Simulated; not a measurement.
CrAgO2: the effect of functional

Crystal: CrAgO2.

```
CELL_PARAMETERS angstrom
1.48248 0.85591 6.12859
-1.48248 0.85591 6.12859
0.00000 -1.71182 6.12859
ATOMIC_POSITIONS crystal
Ag 0.00000 0.00000 0.00000
Cr 0.50000 0.50000 0.50000
O 0.88810 0.88810 0.88810
O 0.11190 0.11190 0.11190
```

The cell isn't the ideal one: volume scaled by 0.98.

Alike in all runs:

- Program: an electronic-structure code
- Task: single point
- Potentials or basis: all-electron LAPW, scalar-relativistic
- Cutoff: 378 eV (chosen from the basis error)
- Basis error allowed: 0.002 eV/atom
- k mesh: 10 × 10 × 10
- Occupations: fermi-dirac, width 0.05 eV
- Spin: collinear spin, ferromagnetic start
- Starting moments: [0.0, 3.0, 0.0, 0.0] μB

```csv
functional,gap on the mesh (eV),pressure (GPa),largest force (eV/Å)
LDA,0.34,-6.3,0.69
PBEsol,0.51,0.0,0.59
r2SCAN,?,?,?
```

**Question.** What does the run with functional r2SCAN give?

**Answer.** gap on the mesh 1.47 eV; pressure 3.9 GPa; largest force 0.49 eV/Å.

Caveats: a cell with one magnetic atom can't hold antiferromagnetic order, which such compounds often take.

A k mesh can miss the band edges.

Wall-clock times with 4 atoms in the input: PBEsol single point, 52 s; LDA single point, 63 s; r2SCAN single point, 89 s. They ran on 4 threads of Intel Xeon at 2.7 GHz. This isn't a like-for-like benchmark. The hosts were shared, so the times are rough. The program was a development build.
